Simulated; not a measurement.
## TaRu: the effect of functional

The system is TaRu.

```
CELL_PARAMETERS angstrom
3.09318 0.00000 0.00000
0.00000 3.09318 0.00000
0.00000 0.00000 3.43360
ATOMIC_POSITIONS crystal
Ta 0.50000 0.50000 0.50000
Ru 0.00000 0.00000 0.00000
```

The cell isn't the ideal one: volume scaled by 1.04.

Alike in all runs:

* Program: an electronic-structure code
* Task: single point
* Potentials or basis: built-in PAW
* k mesh: 9 × 9 × 8
* Occupations: fermi-dirac, width 0.05 eV
* Spin: no spin polarisation

| functional | cutoff | pressure (GPa) |
| --- | --- | --- |
| LDA | 420 eV (not typed: the program's choice for these potentials) | -19.2 |
| PBEsol | 420 eV (not typed: the program's choice for these potentials) | -14.1 |
| r2SCAN | 500 eV (not typed: the program's choice for these potentials) | ? |

**Question.** What does the run with functional r2SCAN give?

**Answer.** Pressure -10.8 GPa.

Caveats: the PAW data sets come from PBE, with cores solved anew for the run's functional, which leaves a small shift of forces and pressure.

Wall time of the runs with 2 atoms in the input: LDA single point, 7.8 s; PBEsol single point, 10 s; r2SCAN single point, 24 s. They ran on 2 threads of Intel Xeon at 2.5 GHz (Skylake/Cascade Lake). Each time covers all that its run computed. The hosts were shared, and the program was a development build.
